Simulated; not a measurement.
## NaVSe₂ (R-3m): spiral energies by the generalised Bloch theorem

Geometry: a structure from the Materials Project; nothing is relaxed.

Functional, mesh and filling: LDA, 8×8×8 k mesh, Fermi–Dirac smearing of 0.05 eV. PAW means the program on its default frozen-core files. Site moments are integrated in spheres about the atoms.

The first input and its command:

```yaml
crystal:
  lattice:
    - [1.8815272839, 1.0863002838, 6.7705448474]
    - [-1.8815272839, 1.0863002838, 6.7705448474]
    - [0.0, -2.1726005677, 6.7705448474]
  atoms:
    - { symbol: Na, position: [0.5, 0.5, 0.5] }
    - { symbol: V, position: [0.0, 0.0, 0.0], spin: 1.8, spin_axis: [1.0, 0.0, 0.0] }
    - { symbol: Se, position: [0.2638869, 0.2638869, 0.2638869] }
    - { symbol: Se, position: [0.7361131, 0.7361131, 0.7361131] }
magnetization:
  noncollinear: true
  spin_spiral: { q: [0.0, 0.0, 0.0] }
kpoints:
  mp_grid: { grid: [8, 8, 8] }
scf:
  occupations: { method: fermi_dirac, width: 0.05 }
  lower_state_search: "off"
hamiltonian:
  xc: lda
  pseudopotentials: { kind: paw }
output:
  eigenvalues: false
```

Command: `dft run input.yaml --threads 2 --pin off --max-ram 6144MiB --backend cpu --events-out ev --progress --plain --runs-dir out`

The input for «spiral at 1 of the way from Γ to L» by PAW differs from it in these lines, output keys apart:

```diff
-  spin_spiral: { q: [0.0, 0.0, 0.0] }
+  spin_spiral: { q: [0.5, 0.0, 0.0] }
```

Flat spirals without spin–orbit coupling: moments start in the xy plane and turn about z by q·R from cell to cell, and their directions inside a cell are free. q runs from Γ to L = (0.500, 0.000, 0.000) in reciprocal cell vectors. Energies count from each method's run at q = 0. Each q is a vector of the k mesh, and the mesh is shifted by q/2 where needed, so that both spin components are sampled on the same points as at q = 0.

| fraction of Γ–L | q (1/Å) | ΔF PAW (meV/cell) | largest moment, PAW (μB) |
| --- | --- | --- | --- |
| 0.000 | 0.000 | 0.0 | 1.83 |
| 0.250 | 0.244 | +7.9 | ? |
| 0.500 | 0.488 | +20.0 | 1.72 |
| 0.750 | 0.732 | ? | 1.68 |
| 1.000 | 0.976 | +26.4 | 1.67 |

Fill in "largest moment, PAW (μB)" for the row "0.250".

1.78.

Fill in "ΔF PAW (meV/cell)" for the row "0.750".

+25.9.

q = 0 is the lowest point of the line, so the state at q = 0 is stable against these spirals.

A further pair of PAW runs: spiral at 0.5 of the way from Γ to L, mesh halved and not shifted, against the same at q = 0. What is the energy difference?

-23.9 meV/cell, with a largest moment of 1.75 μB. The halved mesh isn't converged.

The PAW files were made with PBE; the program remakes their cores once for the run's functional and then keeps them frozen. The runs typed with the search for lower states off end where their start leads. These are results for the start and cell typed. The real compound can order otherwise, in a larger cell, or not at all, since semilocal functionals at zero temperature often overstate magnetism.

Run times: 7 timed runs behind this (inputs of 4 atoms) took 25 s to 6.3 min of wall time each (median 4.5 min), on 2 threads of Arm Neoverse N1. The hosts were shared with other jobs. The program was a development build.
